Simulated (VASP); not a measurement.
A run of VASP 6.6.1 is set up as follows.

The input INCAR:

```
PREC = Accurate ; ENCUT = 520
EDIFF = 1E-7 ; ISMEAR = -1
SIGMA = 0.05 ; LREAL = F
LASPH = T ; NELM = 100
ALGO = Normal ; ISIF = 2
LWAVE = F ; LCHARG = T
GGA = PE ; LELF = T
LVHAR = T ; NBANDS = 13
```

File KPOINTS:

```
Automatic mesh
0
Gamma
  10 10 10
```

The input POSCAR:

```
MgPd
1.0
    3.1869099434      0.0000000000      0.0000000000
    0.0000000000      3.1869099434      0.0000000000
    0.0000000000      0.0000000000      3.1869099434
Mg Pd
1 1
Direct
    0.0000000000      0.0000000000      0.0000000000
    0.5000000000      0.5000000000      0.5000000000
```

Potentials or basis: VASP PAW PBE potentials, release 64 (Mg, Pd).

Launch:

```console
$ cat potpaw_PBE.64/Mg/POTCAR potpaw_PBE.64/Pd/POTCAR > POTCAR
$ mpirun -np 1 vasp_std > vasp.out
```

Q: Predict the band gap on the k mesh.

A: None (metal or under the smearing width).

Q: Estimate the pressure.

A: -0.1 GPa.

Timing: the PBE single point behind this (2 atoms in its input) took 7.6 s of wall time on one MPI rank of Intel Xeon Platinum 8375C (Ice Lake). The host was shared with other jobs.
